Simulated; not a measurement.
## An input for Mg

System: Mg, a measured crystal structure (space group P6_3/mmc); the cell holds 2 atoms. Source: COD entry 9013058; it may be a high-temperature, high-pressure or metastable form.

Method: DFT, r2SCAN, PAW, plane waves, scalar-relativistic.

```yaml
crystal:
  lattice:
    - [3.21469919, 0.0, 0.0]
    - [-1.6073496, 2.78401117, 0.0]
    - [0.0, 0.0, 5.2203]
  atoms:
    - { symbol: Mg, position: [0.33333333, 0.66666667, 0.25] }
    - { symbol: Mg, position: [0.66666667, 0.33333333, 0.75] }
hamiltonian:
  xc: r2scan
  pseudopotentials: { kind: paw }
basis:
  ecutwfc: 500
kpoints:
  mp_grid: { grid: [11, 11, 6] }
scf:
  occupations: { method: gaussian, width: 0.1 }
  lower_state_search: "off"
  n_extra_bands: 0
  max_iter: 50
output:
  forces: true
  stress: true
```

The run was started with:
```sh
dft run input.yaml --threads 2 --pin off --max-ram 5120MiB --backend cpu --events-out ev --progress --plain --runs-dir out
```

Machine: 2 threads of Arm Neoverse V1, with other jobs on the host.

Does the program run this input?

No, it refuses it: inconsistent input (scf.n_extra_bands, scf.occupations.method): n_bands = 10 leaves no empty band above the 10 bands per channel that the deck's 20 electrons occupy, and the occupations search for the Fermi level (a smearing at a finite width, or tetrahedra): a level found among occupied bands alone can fill a metal as an insulator [...]

What has to change?

The setting at fault is “0 bands beyond the filled ones”: with Gaussian smearing of 0.1 eV and the automatic number of bands the same cell converges in 6 iterations, with no gap on the k-mesh. Changes that cure it: 12 bands beyond the filled ones (6 iterations).
